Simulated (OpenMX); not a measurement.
Crystal: TaRu.

```xyz
2
Lattice="3.0530 0.0000 0.0000 0.0000 3.0530 0.0000 0.0000 0.0000 3.3890" Properties=species:S:1:pos:R:3 pbc="T T T"
Ta    1.5265    1.5265    1.6945
Ru    0.0000    0.0000    0.0000
```

| Property | Result |
| --- | --- |
| Program | OpenMX 3.8.5 |
| Task | single point |
| Functional | PBE |
| Potentials or basis | OpenMX 2013 PBE set, Ta7.0-s3p2d2f1, Ru7.0-s3p2d2, grid cutoff 400 Ry |
| k mesh | 9 × 9 × 9 |
| Occupations | fermi-dirac, width 0.05 eV |
| Spin | no spin polarisation |

On this cell: pressure 3.5 GPa; largest force under 0.003 eV/Å; band gap on the k mesh none (metal or under the smearing width).

The same run follows on a disturbed copy (atoms moved at random, drawn with an rms of 0.05 Å):

```
Ta Ru
1.0
     3.05300    0.00000    0.00000
     0.00000    3.05300    0.00000
     0.00000    0.00000    3.38900
Ta Ru
1 1
Direct
  0.50184 0.50885 0.48468
  0.00102 0.99335 0.99641
```

What does the disturbed cell give?

The energy (extrapolated to zero smearing) moves by +6.7 meV/atom; pressure 3.8 GPa; largest force 0.416 eV/Å; band gap on the k mesh none (metal or under the smearing width).

Forces on the atoms (eV/Å):
```
Ta  -0.017 -0.297  0.290
Ru   0.015  0.298 -0.285
```

Caveats: the basis of atomic orbitals isn't converged, which shifts pressures, moduli and gaps.

Of two timed runs behind this (PBE single point; inputs of 2 atoms), the shorter took 9.8 min of wall time and the longer 11 min, on one thread of Intel Xeon at 2.5 GHz (Skylake/Cascade Lake). Launch command: `openmx TaRu.dat -nt 1 > TaRu.std`. The hosts were shared with other jobs.
